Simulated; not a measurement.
The calculation used DFT PBE, scalar-relativistic, plane waves, PAW. All cells share a 420 eV cutoff and Γ-centred k meshes spaced at most about 0.3 Å⁻¹ (about 0.25 or finer for metals, 2π included). No spin polarisation.

These are static total energies at zero pressure.

Compare these two cells of LuSb, each relaxed at this level.

A.

Space group Fm-3m (No. 225). a = 6.093 Å, b = 6.093 Å, c = 6.093 Å, α = 90.00°, β = 90.00°, γ = 90.00°
```tsv
atom	site	symmetry	x	y	z
Lu	4a	m-3m	0.0000	0.0000	0.0000
Sb	4b	m-3m	0.5000	0.0000	0.0000
```

B.

Space group I4_1/amd:1 (No. 141). a = 4.359 Å, b = 4.359 Å, c = 10.856 Å, α = 90.00°, β = 90.00°, γ = 90.00°
| atom | site | symmetry | x | y | z |
| --- | --- | --- | --- | --- | --- |
| Lu | 4a | -4m2 | 0.0000 | 0.0000 | 0.0000 |
| Sb | 4b | -4m2 | 0.5000 | 0.5000 | 0.0000 |

Question: Which is lower in energy, and by how much?

Answer: A is lower, by 282 meV/atom. A has the rock salt type, space group Fm-3m (No. 225), 28.3 Å³/atom and no gap on its mesh; B has space group I4_1/amd (No. 141), 25.8 Å³/atom and no gap. Counting Sb atoms around Lu (those within 1.25 times the shortest such distance or 1.15 times the sum of covalent radii; a plus sign parts nearer from farther groups), A has Lu 6 and B has Lu 4+4. The lower one is the more open, so pressure narrows the difference. In A, Lu is surrounded by 6 Sb at 3.05 Å; Sb is surrounded by 6 Lu at 3.05 Å. In B, Lu has 4 Sb at 3.08 Å, 4 Lu at 3.48 Å and 4 Sb at 3.48 Å; Sb has 4 Lu at 3.08 Å, 4 Lu at 3.48 Å and 4 Sb at 3.48 Å. Origin: A, reached from a Materials Project cell; B, invented.

Spin–orbit coupling, which can matter for Sb, is left out. Cells relaxed within their symmetry can be saddle points.
